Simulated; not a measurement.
Crystal: SiS2.

```
S Si
1.0
    -2.77961    2.77961    4.33698
     2.77961   -2.77961    4.33698
     2.77961    2.77961   -4.33698
S Si
4 2
Cartesian
  1.3898 1.5732 3.2527
  1.5732 -1.3898 5.4212
  1.2064 4.1694 1.0842
  1.3898 1.2064 -1.0842
  0.0000 0.0000 0.0000
  0.0000 2.7796 2.1685
```

The cell comes from a database or a generator and needn't be the stable form of this composition.

```yaml
Program: an electronic-structure code
Task: relaxation of cell and atoms
Functional: LDA
Potentials_or_basis: built-in PAW
Cutoff: "420 eV (not typed: the program's choice for these potentials)"
k_mesh: 7 × 7 × 7
Occupations: fermi-dirac, width 0.05 eV
Spin: no spin polarisation
```

At the start: volume 22.34 Å³/atom.

How do energy, volume and symmetry change on relaxing?

It ends after 7 steps and the volume is 20.73 Å³/atom (-7.2 %); space group I-42d (No. 122, to 0.05 Å).

Step by step:
```csv
step,energy change (eV),largest force (eV/Å),volume (Å³)
1,0.0000,0.0584,134.03
2,-0.0588,0.0527,123.85
3,-0.0608,0.0091,125.06
4,-0.0620,0.0011,124.71
5,-0.0623,0.0085,124.55
6,-0.0624,0.0036,124.39
7,-0.0615,0.0035,124.39
```

Final structure:
```cif
data_structure
_symmetry_space_group_name_H-M 'P 1'
_symmetry_Int_Tables_number 1
_cell_length_a 5.7442
_cell_length_b 5.7442
_cell_length_c 5.7442
_cell_angle_alpha 124.223
_cell_angle_beta 124.223
_cell_angle_gamma 82.829
_cell_volume 124.39
loop_
_atom_site_label
_atom_site_type_symbol
_atom_site_fract_x
_atom_site_fract_y
_atom_site_fract_z
_atom_site_occupancy
S1 S 0.64202 0.62500 0.51702 1
S2 S 0.37500 0.89202 0.01702 1
S3 S 0.87500 0.35798 0.98298 1
S4 S 0.10798 0.12500 0.48298 1
Si1 Si 0.00000 0.00000 0.00000 1
Si2 Si 0.75000 0.25000 0.50000 1
```

Caveat: the plane-wave basis is chosen anew once the cell has moved, so the energies of steps on either side of that aren't comparable; the PAW data sets come from PBE, with cores solved anew for the run's functional, which leaves a small shift of forces and pressure.

Timing: a run of the LDA cell relaxation behind this (6 atoms in its input) took 47 s of wall time on one thread of Intel Xeon at 2.3 GHz, with a peak memory of 0.41 GiB. The command was `dft run input.yaml --threads 1 --pin off --max-ram 3584MiB --backend cpu --events-out ev --progress --plain --runs-dir out`. The host was shared, and the program was a development build.
